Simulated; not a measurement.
**TiSe$_{2}$**

TiSe$_{2}$ is taken as an experimental structure (space group P-3m1, primitive cell doubled), 6 atoms in the cell. Source: COD entry 1537860; it may be a high-temperature, high-pressure or metastable form.

```xyz
6
Lattice="7.0960 0.0000 0.0000 -1.7740 3.0727 0.0000 0.0000 0.0000 5.9980" Properties=species:S:1:pos:R:3 pbc="T T T"
Se    0.0000    2.0484    1.4995
Se    3.5480    2.0484    1.4995
Se    1.7740    1.0242    4.4985
Se    5.3220    1.0242    4.4985
Ti    0.0000    0.0000    0.0000
Ti    3.5480    0.0000    0.0000
```

Numbers behind element symbols give the atom's place in this list.

Computed with DFT, PBE, PAW, plane waves, scalar-relativistic in a development build ahead of 0.2.0.

* Plane-wave cutoff: 420 eV
* k-point mesh: 3×6×3 (Γ-centred)
* Occupations: Fermi–Dirac smearing, 0.02 eV
* Valence electrons: 88

Only collinear orders within this cell were tried; the true ground state may need a larger cell.

“Plain SCF” means no search for lower states.

**Question.** The cell was converged 12 times from various starts and settings. Describe the lowest state found.

**Answer.** Non-magnetic, no gap on the k-mesh.

**Question.** Which atoms feel the largest force in the lowest state, and how large is it?

**Answer.** Se1, Se2, Se3, Se4: 0.43 eV/Å.

Machine: 2 threads of Arm Neoverse V2, on a shared host.

**Question.** About how long does the run “a moment on one site alone, plain SCF [Ti5 1.00 μB]” take there, and how much memory does it need?

**Answer.** 14 s, 0.55 GiB (21 iterations, 20 k-points after symmetry).
